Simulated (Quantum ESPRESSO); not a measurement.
A calculation with Quantum ESPRESSO 7.5 of TiSi (ASE script, structure from a P1 CIF):

The input run.py:

```python
import numpy as np
from ase.calculators.espresso import Espresso, EspressoProfile
from ase.io import read

atoms = read('TiSi.cif')

input_data = {
    'control': {'calculation': 'scf', 'prefix': 'pwscf', 'outdir': './tmp', 'tprnfor': True, 'tstress': True, 'disk_io': 'nowf'},
    'system': {'ecutwfc': 45.0, 'ecutrho': 360.0, 'nbnd': 14, 'occupations': 'smearing', 'smearing': 'fd', 'degauss': 0.00367493},
    'electrons': {'conv_thr': 4e-10, 'electron_maxstep': 120, 'mixing_beta': 0.5},
}
pseudopotentials = {'Si': 'si_pbesol_v1.uspp.F.UPF', 'Ti': 'ti_pbesol_v1.4.uspp.F.UPF'}
profile = EspressoProfile(command='mpirun -n 2 pw.x -nk 2', pseudo_dir='pseudo')
dft = Espresso(profile=profile, input_data=input_data, pseudopotentials=pseudopotentials, kpts=(7, 10, 10), koffset=(0, 0, 0))
atoms.calc = dft

print(f'energy {atoms.get_potential_energy():.8f} eV')
print('forces (eV/A)')
print(np.round(atoms.get_forces(), 6))
print('stress (eV/A^3, Voigt)')
print(np.round(atoms.get_stress(), 8))
print(f'Fermi level {dft.get_fermi_level():.4f} eV')
```

Contents of TiSi.cif:

```cif
data_TiSi
_cell_length_a 3.79894900
_cell_length_b 2.80027374
_cell_length_c 2.80027374
_cell_angle_alpha 80.35922307
_cell_angle_beta 90.00000000
_cell_angle_gamma 90.00000000
_space_group_name_H-M_alt 'P1'
_space_group_name_Hall 'P 1'
_space_group_IT_number 1
loop_
_space_group_symop_operation_xyz
'x,y,z'
loop_
_atom_site_label
_atom_site_type_symbol
_atom_site_symmetry_multiplicity
_atom_site_Wyckoff_symbol
_atom_site_fract_x
_atom_site_fract_y
_atom_site_fract_z
_atom_site_occupancy
Ti1 Ti 1 a 0.0000000000 0.0448360000 0.0448360000 1
Si1 Si 1 a 0.5000000000 0.5566640000 0.5566640000 1
```

Potentials or basis: GBRV 1.5 PBEsol.

Run with:

```sh
$ OMP_NUM_THREADS=1 python run.py
```

The cell comes from a database or a generator and needn't be the stable form of this composition.

Q: Write the same calculation in another form: native input, structure typed inline.

A: As run:

The input pw.in:

```
&CONTROL
  calculation = 'scf'
  prefix = 'pwscf'
  outdir = './tmp'
  pseudo_dir = './pseudo'
  tprnfor = .true.
  tstress = .true.
  disk_io = 'low'
/
&SYSTEM
  ibrav = 0
  celldm(1) = 8
  nat = 2
  ntyp = 2
  ecutwfc = 45
  ecutrho = 360
  nbnd = 14
  occupations = 'smearing'
  smearing = 'fd'
  degauss = 0.00367493
/
&ELECTRONS
  conv_thr = 4d-10
  electron_maxstep = 120
  mixing_beta = 0.5
/
ATOMIC_SPECIES
Ti    47.8670 ti_pbesol_v1.4.uspp.F.UPF
Si    28.0850 si_pbesol_v1.uspp.F.UPF
CELL_PARAMETERS alat
  0.8973716464276   0.0000000000000   0.0000000000000
  0.0000000000000   0.4267703150229   0.5053791423551
  0.0000000000000  -0.4267703150229   0.5053791423551
ATOMIC_POSITIONS crystal
Ti     0.0000000000    0.0448360000    0.0448360000
Si     0.5000000000    0.5566640000    0.5566640000
K_POINTS automatic
7 10 10 0 0 0
```

pp_density.in

```
&INPUTPP
  prefix = 'pwscf'
  outdir = './tmp'
  filplot = 'density.dat'
  plot_num = 0
/
&PLOT
  nfile = 1
  filepp(1) = 'density.dat'
  iflag = 3
  output_format = 6
  fileout = 'density.cube'
/
```

pp_potential.in

```
&INPUTPP
  prefix = 'pwscf'
  outdir = './tmp'
  filplot = 'potential.dat'
  plot_num = 11
/
&PLOT
  nfile = 1
  filepp(1) = 'potential.dat'
  iflag = 3
  output_format = 6
  fileout = 'potential.cube'
/
```

Potentials or basis: GBRV 1.5 PBEsol.

Run with:

```sh
$ OMP_NUM_THREADS=1 mpirun -n 2 pw.x -nk 2 -in pw.in > pw.out
$ OMP_NUM_THREADS=1 mpirun -n 1 pp.x -in pp_density.in > pp_density.out
$ OMP_NUM_THREADS=1 mpirun -n 1 pp.x -in pp_potential.in > pp_potential.out
```

Both were run:

|  | ASE script, structure from a P1 CIF | native input, structure typed inline |
| --- | --- | --- |
| Pressure | -4.5 GPa | -4.5 GPa |
| Largest force | 0.042 eV/Å | 0.042 eV/Å |
| Band gap on the k mesh | none (metal or under the smearing width) | none (metal or under the smearing width) |

Keys that steer only the numerical path or the files written may differ.

Time and hardware: of two timed runs behind this (PBEsol single point; inputs of 2 atoms), the shorter took 15 s of wall time and the longer 17 s, on 2 MPI ranks of Arm Neoverse V2. The hosts were shared, so the times are rough.
